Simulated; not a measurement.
# Calculated electrostatic potentials at the F nuclei for CsAlF4

Cell: a Materials Project structure (computed, not necessarily an observed phase), taken as it stands.

Space group P-62m (No. 189); a = 9.4362, c = 3.7067 Å, γ = 120.00°.

| site | Wyckoff | site symmetry | x | y | z |
| --- | --- | --- | --- | --- | --- |
| Cs | 3g | m2m | 0.0000 | 0.5698 | 0.5000 |
| Al | 3f | m2m | 0.2179 | 0.0000 | 0.0000 |
| F7 | 3g | m2m | 0.2101 | 0.0000 | 0.5000 |
| F9 | 6j | m.. | 0.4230 | 0.1581 | 0.0000 |
| F10 | 3f | m2m | 0.0000 | 0.8452 | 0.0000 |

One atom of each set is listed.

The numbers come from a DFT calculation (r2SCAN, plane waves and PAW, scalar-relativistic, 500 eV cutoff, Γ-centred 3×3×7 k-points, Fermi–Dirac smearing 0.02 eV).

The potential at a nucleus is that of all electrons and the other nuclei. A higher potential binds the core electrons more strongly, so differences between sites of one element are the initial-state part of core-level shifts.

(1) Rank the F sites by the potential at the nucleus, lowest first, and give each against the lowest.
A. F9: 1 Al at 1.76 Å; also 4 Cs at 3.11–3.14 Å
B. F10: 2 Al at 1.83 Å, angle 153°; also 2 Cs at 3.19 Å
C. F7: 2 Al at 1.85 Å, angle 175°

Results:

(1) A (0.00 V), C (1.12 V), B (1.36 V).

Run time: the run behind this (18 atoms in its input) needed 89 s (wall time) on one thread of Arm Neoverse V2. The command was `dft run input.yaml --threads 1 --pin off --max-ram 2560MiB --backend cpu --events-out ev --progress --plain --runs-dir out`. The host was shared with other jobs. The program was a development build.
